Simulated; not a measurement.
Here is a calculation.

The input input.yaml:

```yaml
crystal:
  lattice:
    - [0.0, 2.9, 2.9]
    - [2.9, 0.0, 2.9]
    - [2.9, 2.9, 0.0]
  atoms:
    - { symbol: Sn, position: [0.5, 0.5, 0.5] }
    - { symbol: S, position: [0.0, 0.0, 0.0] }
kpoints:
  mp_grid: { grid: [8, 8, 8] }
  band_path:
    path:
      - [0.0, 0.0, 0.0]
      - [0.5, 0.0, 0.5]
      - [0.5, 0.25, 0.75]
      - [0.375, 0.375, 0.75]
      - [0.0, 0.0, 0.0]
      - [0.5, 0.5, 0.5]
      - [0.625, 0.25, 0.625]
      - [0.5, 0.25, 0.75]
    npoints: 10
scf:
  occupations: { method: fermi_dirac, width: 0.05 }
hamiltonian:
  xc: pbesol
  pseudopotentials: { kind: all_electron, lapw: { basis_error: 0.001 } }
output:
  forces: true
  stress: true
  eigenvalues: true
```

Potentials or basis: all-electron LAPW, scalar-relativistic.

Launch:

```console
$ dft run input.yaml --threads 1 --pin off --max-ram 3072MiB --backend cpu --events-out ev --progress --plain --runs-dir out
```

(1) What does it give for the pressure?

(2) Predict the band gap along the path.

Results:

(1) -1.8 GPa.

(2) 0.30 eV, indirect (least direct gap 0.36 eV).

Caveat: spin-orbit coupling is left out, which moves the levels of the heavy elements.

Time and hardware: the PBEsol band structure behind this (2 atoms in its input) took 9.6 s of wall time on one thread of Arm Neoverse V1, with a peak memory of 0.26 GiB. The host was shared, and the program was a development build.
